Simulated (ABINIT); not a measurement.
# In2Au (Fm-3m) in ABINIT: notebook

The runs below take In2Au through band structure, equation of state, with revPBE, LDA.

Program: ABINIT 10.8.3 (patched build). These are calculated values, not measurements. Logs are shortened: lines on timing, memory, paths and dates and some standing lists are left out, and cuts for length are marked. The log counts tension as positive stress, the text compression.

**1. Starting point**

The structure is cubic, space group Fm-3m (No. 225). The conventional cell has a = 6.502 Å, b = 6.502 Å, c = 6.502 Å, α = 90.00°, β = 90.00°, γ = 90.00°. Au (site symmetry m-3m) has 8 In at 2.82 Å as nearest neighbours. Around In (site symmetry -43m) lie 4 Au at 2.82 Å.

**2. Band structure, revPBE**

Contents of run.abi:

```
ndtset 2

pp_dirpath "./"
pseudos "Au.GGA_PBE-JTH.xml, In.GGA_PBE-JTH.xml"

acell 3*1.0 Angstrom
rprim
     0.0000000000     3.2510000000     3.2510000000
     3.2510000000     0.0000000000     3.2510000000
     3.2510000000     3.2510000000     0.0000000000
ntypat 2
znucl 79 49
natom 3
typat 1 2 2
xred
     0.0000000000     0.0000000000     0.0000000000
     0.7500000000     0.7500000000     0.7500000000
     0.2500000000     0.2500000000     0.2500000000

ecut 22.0
pawecutdg 44.0

ixc 14

occopt 3
tsmear 0.05 eV

nstep 100

iomode 3
prtwf 0
prteig 0
prtebands 0
enunit 1
prtden1 1

kptopt1 1
ngkpt1 7 7 7
nshiftk1 1
shiftk1 0.0 0.0 0.0
nband1 23
tolvrs1 1.0e-9

iscf2 -2
getden2 1
nband2 29
nbdbuf2 4
tolwfr2 1.0e-11
kptopt2 -9
ndivsm2 8
prteig2 1
prtvol2 -3
kptbounds2
     0.0000000000     0.0000000000     0.0000000000
     0.5000000000     0.0000000000     0.5000000000
     0.5000000000     0.2500000000     0.7500000000
     0.3750000000     0.3750000000     0.7500000000
     0.0000000000     0.0000000000     0.0000000000
     0.5000000000     0.5000000000     0.5000000000
     0.6250000000     0.2500000000     0.6250000000
     0.5000000000     0.2500000000     0.7500000000
     0.5000000000     0.5000000000     0.5000000000
     0.3750000000     0.3750000000     0.7500000000
```

Potentials or basis: JTH PAW PBE v2.0.

Started as:

```bash
> abinit run.abi > log 2>&1
```

run.abo:

```text
.Version 10.8.3 of ABINIT
 DATASET    1 : space group Fm -3 m (#225); Bravais cF (face-center cubic)
================================================================================
 Values of the parameters that define the memory need for DATASET  1.
     intxc =       0    ionmov =       0      iscf =      17    lmnmax =      18
     lnmax =       6     mgfft =      40  mpssoang =       3    mqgrid =    3001
     natom =       3  nloc_mem =       2    nspden =       1   nspinor =       1
    nsppol =       1      nsym =      48    n1xccc =       1    ntypat =       2
    occopt =       3   xclevel =       2
       mpw =        2301          nfft =       64000          nkpt =          20
 PAW method is used; the additional fine FFT grid is defined by:
   mgfftf=        54    nfftf =    157464
================================================================================
================================================================================

 DATASET    2 : space group Fm -3 m (#225); Bravais cF (face-center cubic)
================================================================================
 Values of the parameters that define the memory need for DATASET  2.
     intxc =       0    ionmov =       0      iscf =      -2    lmnmax =      18
     lnmax =       6     mgfft =      40  mpssoang =       3    mqgrid =    3001
     natom =       3  nloc_mem =       2    nspden =       1   nspinor =       1
    nsppol =       1      nsym =      48    n1xccc =       1    ntypat =       2
    occopt =       3   xclevel =       2
       mpw =        2305          nfft =       64000          nkpt =         139
 PAW method is used; the additional fine FFT grid is defined by:
   mgfftf=        54    nfftf =    157464
================================================================================
================================================================================

--------------------------------------------------------------------------------
------------- Echo of variables that govern the present computation ------------
--------------------------------------------------------------------------------
 -outvars: echo values of preprocessed input variables --------
            acell      1.8897261259E+00  1.8897261259E+00  1.8897261259E+00 Bohr
              amu      1.96966540E+02  1.14820000E+02
             ecut      2.20000000E+01 Hartree
           enunit           1
           getden1          0
           getden2          1
             iscf1         17
             iscf2         -2
              ixc          14
           jdtset        1    2
           kptopt1          1
           kptopt2         -9
[... 1731 lines left out ...]

 ----iterations are completed or convergence reached----

 Mean square residual over all n,k,spin=   71.423E-13; max=  99.964E-13
 reduced coordinates (array xred) for    3 atoms
       0.000000000000      0.000000000000      0.000000000000
       0.750000000000      0.750000000000      0.750000000000
       0.250000000000      0.250000000000      0.250000000000

 cartesian coordinates (angstrom) at end:
    1      0.00000000000000     0.00000000000000     0.00000000000000
    2      4.87650000000000     4.87650000000000     4.87650000000000
    3      1.62550000000000     1.62550000000000     1.62550000000000
 length scales=  1.889726125908  1.889726125908  1.889726125908 bohr
              =  1.000000000000  1.000000000000  1.000000000000 angstroms
 Eigenvalues (   eV  ) for nkpt= 139  k points:
 kpt#   1, nband= 29, wtk=  1.00000, kpt=  0.0000  0.0000  0.0000 (reduced coord)
  -8.41745   -8.41745   -8.26566   -8.26566   -8.26566   -7.98972   -7.98972   -7.98972
  -7.79044   -7.79044   -3.45447    0.87783    0.87783    0.87783    1.72746    1.72746
   6.95313    9.65163    9.65163    9.65163   10.32195   10.32195   10.32195   10.78249
  12.19055   12.19055   12.19055   15.75273   16.57467
 kpt#   2, nband= 29, wtk=  1.00000, kpt=  0.0217  0.0000  0.0217 (reduced coord)
  -8.41720   -8.41580   -8.26608   -8.26502   -8.26502   -7.99020   -7.99020   -7.98959
  -7.79250   -7.79047   -3.44686    0.87312    0.87973    0.87973    1.72580    1.72733
   6.94393    9.50346    9.50346    9.68194   10.11815   10.46913   10.46913   10.96802
  12.14821   12.20891   12.20891   15.79295   16.58849
 kpt#   3, nband= 29, wtk=  1.00000, kpt=  0.0435  0.0000  0.0435 (reduced coord)
  -8.41648   -8.41088   -8.26736   -8.26310   -8.26310   -7.99171   -7.99171   -7.98917
  -7.79865   -7.79059   -3.42407    0.85916    0.88543    0.88543    1.72081    1.72693
   6.91772    9.21578    9.21578    9.77071    9.77127   10.75236   10.75236   11.23790
  12.05852   12.26541   12.26541   15.88749   16.60355
 kpt#   4, nband= 29, wtk=  1.00000, kpt=  0.0652  0.0000  0.0652 (reduced coord)
  -8.41529   -8.40280   -8.26945   -8.25996   -8.25996   -7.99420   -7.99420   -7.98854
[... 664 lines left out ...]
  -8.27421   -8.27179   -8.24724   -8.15709   -8.13118   -8.09935   -8.09189   -8.01709
  -8.00957   -7.92553   -0.36058    0.14312    0.98435    1.45189    1.60141    1.68522
   2.28010    3.26825    5.64893    7.80643   11.53725   12.68424   12.90328   14.34748
  15.51800   15.63560   18.15674   19.62474   20.29587
 kpt# 138, nband= 29, wtk=  1.00000, kpt=  0.3839  0.3839  0.7321 (reduced coord)
  -8.28264   -8.28232   -8.24851   -8.15258   -8.12836   -8.10122   -8.09396   -8.01701
  -8.00626   -7.91148   -0.24633    0.15847    0.90334    1.48283    1.59349    1.71276
   2.27347    3.17229    5.52042    7.72643   11.26952   12.99657   13.13568   14.39415
  15.62693   15.95855   18.06261   19.64889   20.37752
 kpt# 139, nband= 29, wtk=  1.00000, kpt=  0.3750  0.3750  0.7500 (reduced coord)
  -8.29251   -8.29075   -8.24722   -8.14719   -8.12505   -8.10378   -8.09692   -8.02128
  -8.00100   -7.89798   -0.16791    0.17387    0.82623    1.50108    1.59567    1.76201
   2.20950    3.18854    5.41073    7.65006   11.00663   13.24606   13.33406   14.51809
  15.77867   16.15052   18.08177   19.60742   20.25039

== END DATASET(S) ==============================================================
================================================================================

 -outvars: echo values of variables after computation  --------
            acell      1.8897261259E+00  1.8897261259E+00  1.8897261259E+00 Bohr
           etotal1    -1.5013305455E+02
            fcart1    -1.0957293819E-29  1.0957293819E-29 -3.6524312729E-30
                      -1.6435940728E-29 -5.4786469093E-30  2.3740803274E-29
                       2.7393234547E-29 -5.4786469093E-30 -2.0088372001E-29
            rprim      0.0000000000E+00  3.2510000000E+00  3.2510000000E+00
                       3.2510000000E+00  0.0000000000E+00  3.2510000000E+00
                       3.2510000000E+00  3.2510000000E+00  0.0000000000E+00
           strten1    -2.5758365409E-04 -2.5758365409E-04 -2.5758365409E-04
                       0.0000000000E+00  0.0000000000E+00  0.0000000000E+00
           xangst      0.0000000000E+00  0.0000000000E+00  0.0000000000E+00
                       4.8765000000E+00  4.8765000000E+00  4.8765000000E+00
                       1.6255000000E+00  1.6255000000E+00  1.6255000000E+00
             xred      0.0000000000E+00  0.0000000000E+00  0.0000000000E+00
                       7.5000000000E-01  7.5000000000E-01  7.5000000000E-01
                       2.5000000000E-01  2.5000000000E-01  2.5000000000E-01
 Calculation completed.
```

Wall time 8.2 min (1 thread of Arm Neoverse V1, shared host); peak memory 0.27 GiB.

What came out:

| Property | Result |
| --- | --- |
| Free energy | -4085.3285 eV |
| Pressure | 7.6 GPa |
| Band gap on the k mesh | none (metal or under the smearing width) |
| Valence electrons inside the program's atomic spheres | Au 9.61; In 11.19 |

Levels at the corners of the path, in eV from the Fermi level:
| point | band 15 | band 16 | band 17 | band 18 | band 19 | band 20 | band 21 | band 22 | band 23 | band 24 |
| --- | --- | --- | --- | --- | --- | --- | --- | --- | --- | --- |
| Γ | -4.89 | -4.89 | 0.34 | 3.03 | 3.03 | 3.03 | 3.70 | 3.70 | 3.70 | 4.16 |
| X | -5.05 | -4.92 | -4.34 | -1.96 | -1.96 | -0.29 | 2.40 | 9.01 | 9.01 | 10.15 |
| W | -5.04 | -4.65 | -3.99 | -3.99 | -2.20 | 3.62 | 3.62 | 5.03 | 5.78 | 8.79 |
| K | -5.02 | -4.86 | -4.41 | -3.43 | -1.21 | 1.03 | 4.39 | 6.63 | 6.72 | 7.90 |
| Γ | -4.89 | -4.89 | 0.34 | 3.03 | 3.03 | 3.03 | 3.70 | 3.70 | 3.70 | 4.16 |
| L | -4.90 | -4.90 | -4.76 | 0.81 | 0.81 | 1.73 | 2.81 | 3.58 | 3.58 | 9.02 |
| U | -5.02 | -4.86 | -4.41 | -3.43 | -1.21 | 1.03 | 4.39 | 6.63 | 6.72 | 7.90 |
| W | -5.04 | -4.65 | -3.99 | -3.99 | -2.20 | 3.62 | 3.62 | 5.03 | 5.78 | 8.79 |
| L | -4.90 | -4.90 | -4.76 | 0.81 | 0.81 | 1.73 | 2.81 | 3.58 | 3.58 | 9.02 |
| K | -5.02 | -4.86 | -4.41 | -3.43 | -1.21 | 1.03 | 4.39 | 6.63 | 6.72 | 7.90 |

Caveat: the PAW data sets were made with another functional, which shifts forces and pressure a little; spin-orbit coupling is left out, which moves the levels of the heavy elements.

**3. Equation of state, LDA**

Contents of run.abi:

```
# Datasets: one volume each
ndtset 7
getwfk -1
scalecart1 3*0.9795861087
scalecart2 3*0.9864848297
scalecart3 3*0.9932883884
scalecart4 3*1.0000000000
scalecart5 3*1.0066227096
scalecart6 3*1.0131594038
scalecart7 3*1.0196128224

# Pseudopotentials
pp_dirpath "./"
pseudos "Au.hgh, In.hgh"

# Structure
acell 4.5976082913 4.5976082913 4.5976082913 Angstrom
rprim
     0.0000000000     0.7071067812     0.7071067812
     0.7071067812     0.0000000000     0.7071067812
     0.7071067812     0.7071067812     0.0000000000
ntypat 2
znucl 79 49
natom 3
typat 1 2 2
xred
     0.0000000000     0.0000000000     0.0000000000
     0.7500000000     0.7500000000     0.7500000000
     0.2500000000     0.2500000000     0.2500000000

# Plane-wave basis
ecut 16.0

# k points
kptopt 1
ngkpt 7 7 7
nshiftk 1
shiftk 0.0 0.0 0.0

# Exchange and correlation
ixc 7

# Bands and occupations
nband 8
occopt 3
tsmear 0.00183747

# SCF cycle
nstep 100
tolvrs 1.0e-10

# Output
iomode 3
prtwf 1
prtden 0
prteig 0
prtebands 0
enunit 1
```

Potentials or basis: HGH LDA.

Started as:

```bash
> abinit run.abi > log 2>&1
```

Wall time 34 s (1 thread of Arm Neoverse V1, shared host); peak memory 0.12 GiB.

It converged, with:

```yaml
Equilibrium_volume: outside the volumes run
```

Energy against volume, from the lowest point:
```
volume (Å³/atom)  energy (meV/atom)
          21.532               0.00
          21.990              76.88
          22.448             154.05
          22.907             231.28
          23.365             308.40
          23.823             385.28
          24.281             461.78
```

Caveat: HGH potentials are hard and often keep d shells in the core, so these values are rough.
